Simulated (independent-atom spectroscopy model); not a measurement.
**Electron backscattering and penetration of Cs₂SiAs₂**

Material: Cs₂SiAs₂, density 4.204 g/cm³ (from a cell in the Crystallography Open Database). Simulated by single-scattering Monte Carlo in a thick homogeneous target (6000 tracks per energy, so values carry statistical noise): Dirac partial-wave elastic cross sections of free atoms and continuous slowing down by the Joy-Luo formula, without straggling or secondary electrons. Tracks are followed down to 3 % of the beam energy or 100 eV, whichever is larger.

Input settings:

```yaml
task: "sem"
elements: ["Cs", "Si", "As"]
counts: [2, 1, 2]
density: 4.204   # g/cm^3
beam_energy: [2, 10, 50]   # keV
tilt: 70   # deg
```

Beam tilt 70° from the normal.

| beam (keV) | backscatter coefficient | mean exit energy / beam energy | depth holding 99 % of tracks (nm) | median deposition depth (nm) | radius holding 90 % of exits (nm) |
| --- | --- | --- | --- | --- | --- |
| 2 | 0.60 | 0.76 | 59 | 11 | 36 |
| 10 | 0.62 | 0.82 | 650 | 160 | 380 |
| 50 | 0.63 | 0.85 | 9000 | 2400 | 5100 |

Run: 1.6 s of CPU time on 1 thread of Intel(R) Xeon(R) Processor @ 2.60GHz (shared host), peak memory 0.87 GiB.
